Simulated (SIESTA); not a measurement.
# AgAu (P-6m2) in SIESTA: notebook, part 2 of 2

SIESTA 5.4.2. Earlier steps stand in the parts before.

### Step 3. Band structure, PBEsol

AgAu.fdf reads:

```
SystemName                      AgAu
SystemLabel                     AgAu
NumberOfSpecies                 2
NumberOfAtoms                   2
%block ChemicalSpeciesLabel
  1  79 Au
  2  47 Ag
%endblock ChemicalSpeciesLabel

LatticeConstant                 1.0 Ang
%block LatticeVectors
     2.9351665953     0.0000000000     0.0000000000
    -1.4675832977     2.5419288359     0.0000000000
     0.0000000000     0.0000000000     4.6969050500
%endblock LatticeVectors
AtomicCoordinatesFormat         Fractional
%block AtomicCoordinatesAndAtomicSpecies
     0.6666666667     0.3333333333     0.0000000000  1  Au
     0.0000000000     0.0000000000     0.5000000000  2  Ag
%endblock AtomicCoordinatesAndAtomicSpecies

%block kgrid.MonkhorstPack
   10   0   0  0.0
    0  10   0  0.0
    0   0   6  0.0
%endblock kgrid.MonkhorstPack
XC.Functional                   GGA
XC.Authors                      PBEsol
PAO.BasisSize                   SZP
PAO.EnergyShift                 0.003 Ry
Mesh.Cutoff                     800 Ry
OccupationFunction              FD
ElectronicTemperature           0.05 eV
MaxSCFIterations                120
SCF.MustConverge                false
SCF.Mixer.Method                Pulay
SCF.Mixer.Weight                0.25
SCF.Mixer.History               8
SCF.DM.Tolerance                5.0e-05
SCF.H.Tolerance                 1.0e-03 eV
WriteForces                     true
Charge.Mulliken                 end
BandLinesScale                  ReciprocalLatticeVectors
%block BandLines
    1    0.000000   0.000000   0.000000  \Gamma
   11    0.500000   0.000000   0.000000  M
    7    0.333333   0.333333   0.000000  K
   13    0.000000   0.000000   0.000000  \Gamma
    6    0.000000   0.000000   0.500000  A
   11    0.500000   0.000000   0.500000  L
    7    0.333333   0.333333   0.500000  H
   13    0.000000   0.000000   0.500000  A
    1    0.500000   0.000000   0.500000  L
    6    0.500000   0.000000   0.000000  M
    1    0.333333   0.333333   0.000000  K
    6    0.333333   0.333333   0.500000  H
%endblock BandLines
```

Potentials or basis: PseudoDojo 0.4 standard (PBEsol files), SZP (energy shift 0.003 Ry).

The run is started by

```sh
> siesta AgAu.fdf > AgAu.out 2>&1
```

It took 20 s on 1 thread of Arm Neoverse V2, shared host; peak memory 0.25 GiB.

The run converged. Its results:

* Free energy: -8225.4517 eV
* Pressure: -6.9 GPa
* Band gap on the k mesh: none (metal or under the smearing width)

Stress tensor (GPa, compression positive):
```
-7.21  0.00  0.00
 0.00 -7.21  0.00
 0.00  0.00 -6.14
```

Levels at the corners of the path, in eV from the Fermi level:
```tsv
point	band 17	band 18	band 19	band 20	band 21	band 22
Γ	-3.96	-2.59	-2.59	-0.36	5.34	23.70
M	-2.37	-2.01	0.09	1.50	7.72	9.64
K	-2.74	-2.62	2.42	3.32	3.60	10.31
Γ	-3.96	-2.59	-2.59	-0.36	5.34	23.70
A	-3.23	-3.23	-2.78	-2.78	15.97	25.63
L	-2.59	-2.00	0.52	0.82	4.39	5.73
H	-2.77	-2.48	3.94	4.48	6.04	6.05
A	-3.23	-3.23	-2.78	-2.78	15.97	25.63
L	-2.59	-2.00	0.52	0.82	4.39	5.73
M	-2.37	-2.01	0.09	1.50	7.72	9.64
K	-2.74	-2.62	2.42	3.32	3.60	10.31
H	-2.77	-2.48	3.94	4.48	6.04	6.05
```

Caveat: short orbitals over semicore shells can move pressures by several GPa; spin-orbit coupling is left out, which moves the levels of the heavy elements; the basis of atomic orbitals isn't converged, which shifts pressures, moduli and gaps.

### Step 4. Band structure, PBEsol

Changes to AgAu.fdf since step 3:

```diff
@@ -28,3 +28,3 @@
 XC.Authors                      PBEsol
-PAO.BasisSize                   SZP
+PAO.BasisSize                   DZ
 PAO.EnergyShift                 0.003 Ry
@@ -57 +57,21 @@
 %endblock BandLines
+%block PAO.Basis
+  Au 4
+  n=5 0 2
+    2.662 0.000
+  n=6 0 2
+    6.968 0.000
+  n=5 1 2
+    3.170 0.000
+  n=5 2 2
+    5.436 0.000
+  Ag 4
+  n=4 0 2
+    2.721 0.000
+  n=5 0 2
+    7.906 0.000
+  n=4 1 2
+    3.101 0.000
+  n=4 2 2
+    5.119 0.000
+%endblock PAO.Basis
```

Potentials or basis: PseudoDojo 0.4 standard (PBEsol files), DZ (energy shift 0.003 Ry; two zetas on semicore shells).

The run is started by

```sh
> siesta AgAu.fdf > AgAu.out 2>&1
```

It took 18 s on 1 thread of Arm Neoverse V2, shared host; peak memory 0.23 GiB.

It converged, with:

```yaml
Free_energy: -8224.9893 eV
Pressure: -8.0 GPa
Band_gap_on_the_k_mesh: none (metal or under the smearing width)
```

Stress tensor (GPa, compression positive):
```
-8.51  0.00  0.00
 0.00 -8.51  0.00
 0.00  0.00 -6.99
```

Levels at the corners of the path, in eV from the Fermi level:
```csv
point,band 17,band 18,band 19,band 20,band 21,band 22
Γ,-3.99,-2.57,-2.57,3.54,24.32,24.32
M,-2.34,-1.93,0.14,1.26,11.22,13.17
K,-2.73,-2.61,1.95,4.13,10.64,12.77
Γ,-3.99,-2.57,-2.57,3.54,24.32,24.32
A,-3.23,-3.23,-2.76,-2.76,15.92,16.13
L,-2.43,-1.93,3.24,4.72,17.01,18.64
H,-2.77,-2.46,3.71,7.37,8.58,9.89
A,-3.23,-3.23,-2.76,-2.76,15.92,16.13
L,-2.43,-1.93,3.24,4.72,17.01,18.64
M,-2.34,-1.93,0.14,1.26,11.22,13.17
K,-2.73,-2.61,1.95,4.13,10.64,12.77
H,-2.77,-2.46,3.71,7.37,8.58,9.89
```

Caveat: the basis has no polarisation orbitals; short orbitals over semicore shells can move pressures by several GPa; spin-orbit coupling is left out, which moves the levels of the heavy elements; the basis of atomic orbitals isn't converged, which shifts pressures, moduli and gaps.

### Step 5. Band structure, PBEsol

Changes to AgAu.fdf since step 4:

```diff
@@ -28,3 +28,3 @@
 XC.Authors                      PBEsol
-PAO.BasisSize                   DZ
+PAO.BasisSize                   DZP
 PAO.EnergyShift                 0.003 Ry
@@ -58,3 +58,3 @@
 %block PAO.Basis
-  Au 4
+  Au 5
   n=5 0 2
@@ -65,5 +65,7 @@
     3.170 0.000
+  n=6 1 1
+    6.968
   n=5 2 2
     5.436 0.000
-  Ag 4
+  Ag 5
   n=4 0 2
@@ -74,2 +76,4 @@
     3.101 0.000
+  n=5 1 1
+    7.906
   n=4 2 2
```

Potentials or basis: PseudoDojo 0.4 standard (PBEsol files), DZP (energy shift 0.003 Ry; two zetas on semicore shells).

The run is started by

```sh
> siesta AgAu.fdf > AgAu.out 2>&1
```

AgAu.out:

```text
Version         : 5.4.2

[... 6 lines left out ...]
 NOTE: Please see the manual for full details and compatibility measures.

reinit: Reading from file AgAu.fdf

reinit: -----------------------------------------------------------------------
reinit: System Name: AgAu
reinit: -----------------------------------------------------------------------
reinit: System Label: AgAu
reinit: -----------------------------------------------------------------------

initatom: Reading input for the pseudopotentials and atomic orbitals ----------
Species number:   1 Atomic number:   79 Label: Au
Species number:   2 Atomic number:   47 Label: Ag

Ground state valence configuration (from tables):   6s01  6p00  5d10  5f00
Ground state valence configuration (from tables):   5s01  5p00  4d10  4f00

---- Processing specs for species: Au
Reading pseudopotential information in PSML from:
  Au.psml
PSML file version: 1.1
Using libxc ids:  116 133
GGA--PBEsol XC_GGA_X_PBE_SOL--XC_GGA_C_PBE_SOL ps
Semicore shell(s) with  8 electrons included in the valence for Au

---- Processing specs for species: Ag
Reading pseudopotential information in PSML from:
  Ag.psml
[... 728 lines left out ...]
siesta:          -0.02565846         -0.02565847  eV/Ang**3
siesta:         -41.10939186        -41.10940383  kBar

Basis Enthalpy Calculation:
    Basis Pressure for species 1(Au) :      0.2000000 GPa
    Basis Pressure for species 2(Ag) :      0.2000000 GPa

    Orbital volume contribution        =           1.866113 eV
    (Free)E + p_basis*V_orbitals       =       -8223.933037 eV
    (Free)Eharris+ p_basis*V_orbitals  =       -8223.933037 eV

mulliken: Atomic and Orbital Populations:

Species: Au
Atom  Qatom  Qorb
               5s      5s      6s      6s      5py     5pz     5px     5py
               5pz     5px     6py     6pz     6px     5dxy    5dyz    5dz2
               5dxz    5dx2-y2 5dxy    5dyz    5dz2    5dxz    5dx2-y2
   1 19.062   1.955   0.039   1.649  -0.623   1.941   1.940   1.941   0.065
              0.064   0.065   0.169   0.204   0.169   1.807   1.895   1.834

              1.895   1.807   0.073   0.027   0.044   0.027   0.073

Species: Ag
Atom  Qatom  Qorb
               4s      4s      5s      5s      4py     4pz     4px     4py
               4pz     4px     5py     5pz     5px     4dxy    4dyz    4dz2
               4dxz    4dx2-y2 4dxy    4dyz    4dz2    4dxz    4dx2-y2
   2 18.938   1.930   0.041   1.111  -0.339   1.944   1.948   1.944   0.066
              0.061   0.066   0.175   0.179   0.175   1.895   1.843   1.880

              1.843   1.895   0.041   0.078   0.044   0.078   0.041

mulliken: Qtot =       38.000

Mulliken Atomic Populations:
Atom #   charge [q] valence [e]  Species
     1    -0.062003   19.062003  Au
     2     0.062003   18.937997  Ag
 Total     0.000000

Job completed
```

It took 33 s on 1 thread of Arm Neoverse V2, shared host; peak memory 0.27 GiB.

What came out:

| Quantity | Value |
| --- | --- |
| Free energy | -8225.7992 eV |
| Pressure | -4.1 GPa |
| Band gap on the k mesh | none (metal or under the smearing width) |

Stress tensor (GPa, compression positive):
```
-4.71  0.00  0.00
 0.00 -4.71  0.00
 0.00  0.00 -2.92
```

Levels at the corners of the path, in eV from the Fermi level:
| point | band 17 | band 18 | band 19 | band 20 | band 21 | band 22 |
| --- | --- | --- | --- | --- | --- | --- |
| Γ | -3.88 | -2.48 | -2.48 | -0.37 | 3.73 | 21.72 |
| M | -2.26 | -1.88 | 0.12 | 1.36 | 7.28 | 7.65 |
| K | -2.63 | -2.52 | 2.14 | 3.34 | 3.53 | 9.84 |
| Γ | -3.88 | -2.48 | -2.48 | -0.37 | 3.73 | 21.72 |
| A | -3.13 | -3.13 | -2.67 | -2.67 | 12.75 | 14.91 |
| L | -2.49 | -1.87 | 0.54 | 0.78 | 3.69 | 5.31 |
| H | -2.67 | -2.37 | 3.89 | 3.93 | 4.52 | 5.97 |
| A | -3.13 | -3.13 | -2.67 | -2.67 | 12.75 | 14.91 |
| L | -2.49 | -1.87 | 0.54 | 0.78 | 3.69 | 5.31 |
| M | -2.26 | -1.88 | 0.12 | 1.36 | 7.28 | 7.65 |
| K | -2.63 | -2.52 | 2.14 | 3.34 | 3.53 | 9.84 |
| H | -2.67 | -2.37 | 3.89 | 3.93 | 4.52 | 5.97 |

Caveat: short orbitals over semicore shells can move pressures by several GPa; spin-orbit coupling is left out, which moves the levels of the heavy elements; the basis of atomic orbitals isn't converged, which shifts pressures, moduli and gaps.

### Step 6. The runs side by side

```tsv
potentials or basis	gap on the mesh (eV)	pressure (GPa)
PseudoDojo 0.4 standard (PBEsol files), SZ (energy shift 0.003 Ry)	none	14.6
PseudoDojo 0.4 standard (PBEsol files), SZP (energy shift 0.003 Ry)	none	-6.9
PseudoDojo 0.4 standard (PBEsol files), DZ (energy shift 0.003 Ry; two zetas on semicore shells)	none	-8.0
PseudoDojo 0.4 standard (PBEsol files), DZP (energy shift 0.003 Ry; two zetas on semicore shells)	none	-4.1
```

Alike in all rows: task band structure; level PBEsol; no spin polarisation; cell as given; k mesh 10 × 10 × 6; smearing fermi-dirac 0.05 eV; grid cutoff 800 Ry; energy shift 0.003 Ry.

Caveats: short orbitals over semicore shells can move pressures by several GPa; spin-orbit coupling is left out, which moves the levels of the heavy elements; the basis of atomic orbitals isn't converged, which shifts pressures, moduli and gaps; the basis has no polarisation orbitals (some runs).

Absolute energies hang on the potentials; compare differences alone.
